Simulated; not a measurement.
## LaTe3

Method: PBE, scalar-relativistic; no spin polarisation; PAW, 420 eV, Γ-centred 6×6×6 mesh, 0.05 eV Gaussian smearing. The datasets are the program's generated set soft_2.

```cif
data_structure
_symmetry_space_group_name_H-M 'P 1'
_symmetry_Int_Tables_number 1
_cell_length_a 14.1144
_cell_length_b 14.1144
_cell_length_c 4.4380
_cell_angle_alpha 90.000
_cell_angle_beta 90.000
_cell_angle_gamma 161.910
_cell_volume 274.52
loop_
_atom_site_label
_atom_site_type_symbol
_atom_site_fract_x
_atom_site_fract_y
_atom_site_fract_z
_atom_site_occupancy
La1 La 0.17258 0.82742 0.75000 1
La2 La 0.82742 0.17258 0.25000 1
Te1 Te 0.92084 0.07916 0.75000 1
Te2 Te 0.07916 0.92084 0.25000 1
Te3 Te 0.57920 0.42080 0.75000 1
Te4 Te 0.42080 0.57920 0.25000 1
Te5 Te 0.29357 0.70643 0.75000 1
Te6 Te 0.70643 0.29357 0.25000 1
```

The chain of runs began from a structure of the Materials Project database, expanded in volume; all values here are this work's own. Such entries can be computed or ordered models and not known phases.

The geometry was relaxed with PBE and stays fixed; the gap of the first row includes a band path, the others are on their meshes. A negative pressure means that the level wants a smaller cell.

```json
{"level": "PBE", "k-mesh": "6×6×6", "gap (eV)": "metal", "P (GPa)": "0.0", "f electrons (Löwdin)": "0.24", "rough cost (core-min)": "–"}
```

(1) Give the gap and the pressure for PBE with spin–orbit coupling (6×6×6).

(2) And under LDA (6×6×6): gap, pressure?

(3) What do the gap and the pressure become under r²SCAN (6×6×6, 500 eV)?

(4) And under PBEsol (6×6×6): gap, pressure?

Answers:

(1) Gap zero (metallic), pressure 0.2 GPa; cost of the order of 16 core-minutes.

(2) Gap zero (metallic), pressure -3.6 GPa; cost roughly 60 core-seconds.

(3) Gap zero (metallic), pressure -0.1 GPa; cost roughly 2.4 core-minutes.

(4) Gap zero (metallic), pressure -2.4 GPa; cost about 60 core-seconds.

**Reading the ladder.**

The pressures rise from LDA over PBEsol to PBE. The gradient terms favour an uneven density and so weaken the binding; PBEsol's are smaller than PBE's, and LDA has none.

The structure is built of weakly bound layers, and this functional has no dispersion term, so their spacing and all that hangs on it (volume, the soft elastic constants, low modes, dielectric constants) are poorly given.

Pressures are a third of the stress tensor's trace; costs are rough, on shared cores (AMD EPYC 7R43 64-Core Processor (Zen 3)).
